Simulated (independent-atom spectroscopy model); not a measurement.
**Data sheet for Al₂ZnO₄ from an independent-atom model**

Density 4.604 g/cm³ (from a cell in the Crystallography Open Database); formula mass 183 g/mol; mass fractions Al 29.4 %, Zn 35.7 %, O 34.9 %.

**Core-loss edges.** Simulated for a thin specimen: atoms × partial cross section (first Born approximation, Dirac-Hartree-Slater continuum), single scattering, no white lines or giant resonances. Listed are K, p, d and f edges from 35 to 3200 eV; where a pair is split by more than 0.35 of the window only the lower edge is given, and overlap of windows is ignored.

Conditions: 300 keV beam, collection semi-angle 50 mrad, window 50 eV.

```
edge (eV)  assignment  relative intensity  cross section (b)
       72     Al L2,3               100.0              76500
       89     Zn M2,3                 7.9              12100
      532         O K                 2.6               1010
     1022       Zn L3                0.35                538
     1559        Al K                0.13                102
```

**Photoelectron survey.** Simulated without chemical shifts from Dirac-Slater cross sections, dipole angular factors and TPP-2M paths; analyser transmission is flat. The TPP-2M gap parameter is set to 0, which shortens the paths if the solid is an insulator. Listed are full shells bound by more than 14 eV, with kinetic energy above 150 eV and area above 1 % of the strongest (a doublet is listed only if both partners pass the cuts on binding and kinetic energy, and then whole if its stronger partner passes 1 %); Auger lines and the 2s levels of N, O and F are left out, and shallow levels are bands in real solids.

Conditions: photon energy 1253.6 eV, 60° between source and analyser.

```csv
binding energy (eV),assignment,relative intensity
72.6,Al 2p,13.7
88.6,Zn 3p3/2,21.0
91.4,Zn 3p1/2,10.9
117.8,Al 2s,16.9
139.8,Zn 3s,10.7
532.0,O 1s,100.0
1021.8,Zn 2p3/2,72.6
1044.9,Zn 2p1/2,35.2
```

**X-ray fluorescence.** Simulated primary fluorescence of a thick homogeneous sample (Sherman equation, xraylib cascade cross sections); no secondary enhancement or detector response. Only a fixed set of main lines is modelled (Kα, Kβ; from Sc Lℓ, Lη, Lα, Lβ1-4,6,15, Lγ1-3; from Gd Mα and Mβ, which are rough), and Siegbahn partners within 80 eV are merged at their weighted mean. Lines under 1 keV or 0.3 % are left out.

Conditions: 12 keV photons, incidence 45°, take-off 45° from the surface.

```csv
energy (keV),assignment,relative intensity,depth (μm)
8.631,"Zn Kα1,2",100.0,17
9.572,"Zn Kβ1,3",15.1,19
```

The depth is the 1/e sampling depth of each line in this geometry.

**X-ray optical constants.** Computed refractive index n = 1 − δ + iβ (Henke tables, independent atoms, no near-edge structure). The attenuation length counts photoabsorption alone, and no critical angle is given where β exceeds 0.3 δ.

```tsv
hν (eV)	δ	β	attenuation length (μm)	critical angle (°)
84.5	3.602e-02	4.630e-02	0.0252	–
191	1.691e-02	1.009e-02	0.0512	–
929.7	8.668e-04	1.480e-04	0.717	2.39
1740	2.926e-04	6.586e-05	0.861	1.39
2293.2	1.766e-04	2.453e-05	1.75	1.08
5414.7	3.146e-05	9.805e-07	18.6	0.454
8047.8	1.402e-05	2.128e-07	57.6	0.303
9910	9.071e-06	4.409e-07	22.6	0.244
22162.9	1.878e-06	2.185e-08	204	0.111
24000	1.601e-06	1.607e-08	256	0.103
```

The total electron density is 1.33 per Å³.
